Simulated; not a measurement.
Input of a run:

The input input.yaml:

```yaml
crystal:
  lattice:
    - [2.34464976, -1.71339982, 0.0]
    - [2.34464976, 1.71339982, 0.0]
    - [-0.86054991, 0.0, 5.05943948]
  atoms:
    - { symbol: Cu, position: [0.0032, 0.4968, 0.0] }
    - { symbol: Cu, position: [0.4968, 0.0032, 0.5] }
    - { symbol: O, position: [0.5714, 0.4056, 0.2537] }
    - { symbol: O, position: [0.4056, 0.5714, 0.7537] }
hamiltonian:
  xc: r2scan
  pseudopotentials: { kind: paw }
kpoints:
  mp_grid: { grid: [8, 8, 5] }
scf:
  occupations: { method: fermi_dirac, width: 0.05 }
phonons:
  method: dfpt
```

Potentials or basis: built-in PAW.

Run with:

```sh
$ dft run input.yaml --threads 2 --pin off --max-ram 5632MiB --backend cpu --events-out ev --progress --plain --runs-dir out
```

(1) Estimate the highest phonon frequency at Γ.

(2) Predict the band gap on the k mesh.

Results:

(1) 505 cm⁻¹.

(2) none (metal or under the smearing width).

Caveat: the run has no spin polarisation; semilocal functionals often make such compounds metallic where correlation or magnetic order opens a gap, which also shifts bond lengths.

The r2SCAN phonon run behind this took 8.5 min of wall time on 2 threads of Arm Neoverse V2, with a peak memory of 4.1 GiB. The host was shared, so the time is rough. The program was a development build.
